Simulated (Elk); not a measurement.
Input of an Elk 11.2.3 (patched build) run:

Contents of elk.in:

```
tasks
  0
  33
  43
  53

xctype
  20

rgkmax
  10.0

gmaxvr
  20.0

lmaxapw
  10

lmaxo
  10

nrmtscf
  1.5

nxlo
  2

lorbcnd
  .true.

nempty
  8

epspot
  1e-06

epsengy
  1e-05

maxscl
  120

stype
  3

swidth
  0.001837466

tforce
  .true.

plot3d
  0 0 0
  1 0 0
  0 1 0
  0 0 1
  14 14 25

tshift
  .false.

sppath
  './'

avec
  5.24888098461 0.00000000000 0.00000000000
  -2.62444049231 4.54566427416 0.00000000000
  0.00000000000 0.00000000000 9.08694082233

atoms
  2
  'Ag.in'
  1
  0.0000000000 0.0000000000 0.5000000000   0.000 0.000 0.000
  'Rh.in'
  1
  0.6666666667 0.3333333333 0.0000000000   0.000 0.000 0.000

ngridk
  11 11 6
```

File Ag.in:

```
 'Ag'                                       : spsymb
 'silver'                                   : spname
  -47.0000                                  : spzn
   196631.6998                              : spmass
  0.291730E-06    2.4600    45.2731    600    : rminsp, rmt, rmaxsp, nrmt
  15                                        : nstsp
   1   0   1   2.00000  T                   : nsp, lsp, ksp, occsp, spcore
   2   0   1   2.00000  T
   2   1   1   2.00000  T
   2   1   2   4.00000  T
   3   0   1   2.00000  T
   3   1   1   2.00000  T
   3   1   2   4.00000  T
   3   2   2   4.00000  T
   3   2   3   6.00000  T
   4   0   1   2.00000  F
   4   1   1   2.00000  F
   4   1   2   4.00000  F
   4   2   2   4.00000  F
   4   2   3   6.00000  F
   5   0   1   1.00000  F
   1                                        : apword
    0.1500   0  F                           : apwe0, apwdm, apwve
   0                                        : nlx
   6                                        : nlorb
   0   2                                    : lorbl, lorbord
    0.1500   0  F                           : lorbe0, lorbdm, lorbve
    0.1500   1  F
   1   2                                    : lorbl, lorbord
    0.1500   0  F                           : lorbe0, lorbdm, lorbve
    0.1500   1  F
   2   2                                    : lorbl, lorbord
    0.1500   0  F                           : lorbe0, lorbdm, lorbve
    0.1500   1  F
   0   2                                    : lorbl, lorbord
    0.1500   0  F                           : lorbe0, lorbdm, lorbve
   -3.4920   0  T
   1   2                                    : lorbl, lorbord
    0.1500   0  F                           : lorbe0, lorbdm, lorbve
   -2.0961   0  T
   2   2                                    : lorbl, lorbord
    0.1500   0  F                           : lorbe0, lorbdm, lorbve
   -0.2735   0  T
```

Contents of Rh.in:

```
 'Rh'                                       : spsymb
 'rhodium'                                  : spname
  -45.0000                                  : spzn
   187585.2511                              : spmass
  0.298142E-06    2.4600    45.1320    600    : rminsp, rmt, rmaxsp, nrmt
  15                                        : nstsp
   1   0   1   2.00000  T                   : nsp, lsp, ksp, occsp, spcore
   2   0   1   2.00000  T
   2   1   1   2.00000  T
   2   1   2   4.00000  T
   3   0   1   2.00000  T
   3   1   1   2.00000  T
   3   1   2   4.00000  T
   3   2   2   4.00000  T
   3   2   3   6.00000  T
   4   0   1   2.00000  F
   4   1   1   2.00000  F
   4   1   2   4.00000  F
   4   2   2   4.00000  F
   4   2   3   4.00000  F
   5   0   1   1.00000  F
   1                                        : apword
    0.1500   0  F                           : apwe0, apwdm, apwve
   0                                        : nlx
   6                                        : nlorb
   0   2                                    : lorbl, lorbord
    0.1500   0  F                           : lorbe0, lorbdm, lorbve
    0.1500   1  F
   1   2                                    : lorbl, lorbord
    0.1500   0  F                           : lorbe0, lorbdm, lorbve
    0.1500   1  F
   2   2                                    : lorbl, lorbord
    0.1500   0  F                           : lorbe0, lorbdm, lorbve
    0.1500   1  F
   0   2                                    : lorbl, lorbord
    0.1500   0  F                           : lorbe0, lorbdm, lorbve
   -3.0301   0  T
   1   2                                    : lorbl, lorbord
    0.1500   0  F                           : lorbe0, lorbdm, lorbve
   -1.8089   0  T
   2   2                                    : lorbl, lorbord
    0.1500   0  F                           : lorbe0, lorbdm, lorbve
   -0.2190   0  T
```

Potentials or basis: APW+lo converged.

Command:

```sh
$ OMP_NUM_THREADS=2 elk
```

(1) Predict the density of states at the Fermi level.

(2) Estimate the band gap on the k mesh.

Results:

(1) 3.12 states/eV per cell.

(2) none (metal or under the smearing width).

Cost: the PBE single point behind this (2 atoms in its input) needed 5.4 min on 2 threads of Arm Neoverse V1. The host was shared with other jobs, which can slow a run.
